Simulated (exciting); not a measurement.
A run of exciting sodium is set up as follows.

Contents of input.xml:

```xml
<input>
  <title>TiS</title>
  <structure speciespath="./" tshift="false">
    <crystal scale="1">
      <basevect>6.174057979415 0.000000000000 0.000000000000</basevect>
      <basevect>-3.087028989802 5.346891054646 0.000000000000</basevect>
      <basevect>0.000000000000 0.000000000000 6.079366313811</basevect>
    </crystal>
    <species speciesfile="Ti.xml" rmt="2">
      <atom coord="0.666666666700 0.333333333300 0.000000000000"/>
    </species>
    <species speciesfile="S.xml" rmt="1.9">
      <atom coord="0.000000000000 0.000000000000 0.500000000000"/>
    </species>
  </structure>
  <groundstate do="fromscratch" ngridk="9 9 8" rgkmax="8.5" gmaxvr="14" lmaxapw="10" lmaxmat="10" lmaxvr="8" xctype="GGA_PBE" stype="Fermi Dirac" swidth="0.00183747" nempty="14" ValenceRelativity="iora*" epsengy="1e-05" epspot="1e-05" maxscl="60" tforce="true" outputlevel="normal"/>
</input>
```

Potentials or basis: all-electron LAPW+lo, shipped species files, valence relativity iora*.

The run is started by

```console
$ OMP_NUM_THREADS=1 exciting_smp
```

Question: Predict the band gap on the k mesh.

Answer: None (metal or under the smearing width).

Run time: the PBE single point behind this (2 atoms in its input) took 3.7 min on one thread of Arm Neoverse V1. The host was shared with other jobs.
